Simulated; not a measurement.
Wanted: the native input for a run.

```
Task                : relaxation of cell and atoms
Functional          : PBEsol
Potentials or basis : all-electron LAPW, scalar-relativistic
Basis error allowed : 0.002 eV/atom
k mesh              : 10 × 10 × 10
Occupations         : fermi-dirac, width 0.05 eV
Spin                : no spin polarisation
Target pressure     : 20 GPa
```

Crystal: TaAl3.

```
Ta Al
1.0
    -1.92060    1.92060    4.27010
     1.92060   -1.92060    4.27010
     1.92060    1.92060   -4.27010
Ta Al
1 3
Direct
  0.50000 0.50000 0.00000
  0.25000 0.75000 0.50000
  0.75000 0.25000 0.50000
  0.00000 0.00000 0.00000
```

The input as run:

input.yaml

```yaml
crystal:
  lattice:
    - [-1.9206, 1.9206, 4.2701]
    - [1.9206, -1.9206, 4.2701]
    - [1.9206, 1.9206, -4.2701]
  atoms:
    - { symbol: Ta, position: [0.5, 0.5, 0.0] }
    - { symbol: Al, position: [0.25, 0.75, 0.5] }
    - { symbol: Al, position: [0.75, 0.25, 0.5] }
    - { symbol: Al, position: [0.0, 0.0, 0.0] }
kpoints:
  mp_grid: { grid: [10, 10, 10] }
scf:
  occupations: { method: fermi_dirac, width: 0.05 }
hamiltonian:
  xc: pbesol
  pseudopotentials: { kind: all_electron, lapw: { basis_error: 0.002 } }
output:
  forces: true
  stress: true
relax:
  f_tol: 0.005
  max_steps: 60
  cell: { p_target: 20 }
```

Potentials or basis: all-electron LAPW, scalar-relativistic.

The run is started by

```console
$ dft run input.yaml --threads 2 --pin off --max-ram 8192MiB --backend cpu --events-out ev --progress --plain --runs-dir out
```

Results of the run:

```yaml
Relaxed_volume: 13.87 Å³/atom
Relaxed_cell: a = 4.845 Å, b = 4.845 Å, c = 4.845 Å, α = 135.29°, β = 135.29°, γ = 65.08°
Space_group_after_relaxing_to_0.05_Å: I4/mmm (No. 139)
Energy_change_on_relaxing_the_enthalpy_is_what_falls: +95.3 meV/atom
Ionic_steps: 5
Pressure_after_relaxing: 20.0 GPa
```

It took 67 s on 2 threads of Arm Neoverse V2, on a shared host, peak memory 0.63 GiB.
